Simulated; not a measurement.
**Bi2TeSe2 (Skippenite): dielectric tensor with PBE**

The system is Bi2TeSe2 (Skippenite).

```
CELL_PARAMETERS angstrom
2.09150 1.20753 9.71233
-2.09150 1.20753 9.71233
0.00000 -2.41506 9.71233
ATOMIC_POSITIONS crystal
Bi 0.60194 0.60194 0.60194
Bi 0.39806 0.39806 0.39806
Te 0.00000 0.00000 0.00000
Se 0.78840 0.78840 0.78840
Se 0.21160 0.21160 0.21160
```

| Property | Result |
| --- | --- |
| Program | unnamed code |
| Task | dielectric tensor |
| Functional | PBE |
| Potentials or basis | all-electron PAW datasets made for the crystal |
| Cutoff | 270 eV (chosen from the basis error) |
| k mesh | 7 × 7 × 7 |
| Occupations | fixed |
| Spin | no spin polarisation |

```
Band gap on the k mesh : 0.49 eV, direct
```

Levels at points of the mesh, in eV from the valence-band top:
| k point | band 22 | band 23 | band 24 | band 25 | band 26 | band 27 |
| --- | --- | --- | --- | --- | --- | --- |
| (0.00, 0.00, 0.00) | -0.95 | -0.95 | 0.00 | 0.49 | 1.01 | 1.01 |

Run time: 6.4 min on 4 threads of Intel(R) Xeon(R) Processor @ 2.70GHz, on a shared host, peak memory 3.6 GiB.

Caveat: spin-orbit coupling is left out, which as a rule narrows the gap of such compounds by several tenths of an eV; an odd mesh through Γ misses points on the zone boundary, where band edges often lie.
